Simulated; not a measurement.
# Defect calculation, host GaP

These are results of DFT PBE, scalar-relativistic, plane waves, PAW, not measurements. (420 eV cutoff, 2×2×2 k-mesh, shifted by half a step, Gaussian smearing of 0.01 eV, collinear spin)

Host crystal, relaxed:

```yaml
crystal:
  lattice:
    - [0.00000, 2.75256, 2.75256]
    - [2.75256, 0.00000, 2.75256]
    - [2.75256, 2.75256, 0.00000]
  atoms:
    - { symbol: Ga, position: [0.00000, 0.00000, 0.00000] }
    - { symbol: P, position: [0.25000, 0.25000, 0.25000] }
```

Supercell of 32 atoms, rows in host cell vectors: -1 -1 3; -1 -1 -1; 3 -1 -1. Atoms relax at the host's cell, keeping the symmetry that the supercell leaves at the site. The cell is small, so energies carry finite-size errors of tenths of an eV. The host's Kohn–Sham gap is 1.58 eV. Atoms are taken from and returned to the elements' standard states. Charged cells are corrected for image charges with the computed static dielectric tensor (mean 12.9) and aligned with the host's potential at far atoms (alignment terms reach 0.30 eV; the program doubts the alignment in some charges, where it is up to 0.30 eV). No band-filling term is added, and the Fermi level counts from the host's valence band top.

Starting moments were lost in some runs.

The defect is an interstitial at (0.750, 0.750, 0.750) of the host cell.

```tsv
charge	E_f at the valence band top (eV)	over the neutral state (eV)	moment (μB)	largest move (Å)	atoms near the site
+1	1.33	-1.30	0.00	0.12	4 Ga at 2.51 Å, 6 P at 2.75 Å
0	2.63	0.00	1.00	0.12	4 Ga at 2.50 Å, 6 P at 2.75 Å
```

Among the charges computed the stable one is +1 at the valence band top, changing to 0 at 1.30 eV. Without the alignment that the program doubts, the level (+1/0) would lie at 1.60 eV, outside the gap, so these runs don't decide whether the defect changes charge there. Other sites of the defect weren't tried.

Task: Which element is it? Judge by the nearest distance in charge 0 and covalent radii.
A. Cd
B. Cu
C. Na
D. Si
E. Pb

Result: B. The nearest neighbour is Ga at 2.50 Å, and the summed covalent radii with Ga are 2.66 Å for Cd, 2.54 Å for Cu, 2.88 Å for Na, 2.68 Å for Pb, 2.33 Å for Si, so Cu fits best. Bonds can miss such sums by a tenth of an ångström or more.

Run times: 6 of the runs behind this took 5.4 s to 2.7 min of wall time each (median 21 s), on 1 to 4 threads of Arm Neoverse V1 (where recorded). Of these: PBE single point (32 atoms), 14 s on 4 threads; PBE relaxation (2 runs, 33 atoms), 1.7 to 2.7 min each on 4 threads. Launch command of the longest: `dft run input.yaml --threads 4 --pin off --max-ram 6144MiB --backend cpu --events-out ev --progress --plain --runs-dir out`. This isn't a like-for-like benchmark. Some machines were shared with other jobs. The program was a development build.
